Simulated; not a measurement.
The calculation used DFT PBE, scalar-relativistic, plane waves, PAW. All cells share a 420 eV cutoff and Γ-centred k meshes spaced at most about 0.3 Å⁻¹ (about 0.25 or finer for metals, 2π included). No spin polarisation.

Temperature and zero-point effects are left out.

Two forms of SrIr₂ were relaxed alike.

A.

```xyz
6
Lattice="0.0000 3.8727 3.8727 3.8727 0.0000 3.8727 3.8727 3.8727 0.0000" Properties=species:S:1:pos:R:3 pbc="T T T"
Sr    0.0000    0.0000    0.0000
Sr    1.9364    1.9364    1.9364
Ir    4.8409    4.8409    4.8409
Ir    4.8409    2.9045    2.9045
Ir    2.9045    2.9045    4.8409
Ir    2.9045    4.8409    2.9045
```

B.

```xyz
3
Lattice="4.2308 0.0000 0.0000 -2.1154 3.6640 0.0000 0.0000 0.0000 4.6844" Properties=species:S:1:pos:R:3 pbc="T T T"
Sr    0.0000    0.0000    0.0000
Ir    2.1154    1.2213    2.3422
Ir    0.0000    2.4427    2.3422
```

Task: Which is lower in energy, and by how much?

Result: A is lower, by 123 meV/atom. A has the cubic Laves (C15) type, space group Fd-3m (No. 227), 19.4 Å³/atom and no gap on its mesh; B has the AlB2 type, space group P6/mmm (No. 191), 24.2 Å³/atom and no gap. Counting all near atoms (those within 1.25 times the shortest distance at each site; a plus sign parts nearer from farther groups), A has Sr 16, Ir 6+6 and B has Sr 12, Ir 3. The denser one is the lower, and pressure would at first widen the difference. Origin: A, reached from a cell as deposited in COD, among other starts; B, invented.

These runs have no spin–orbit coupling, which can matter for Ir. Cells relaxed within their symmetry can be saddle points.
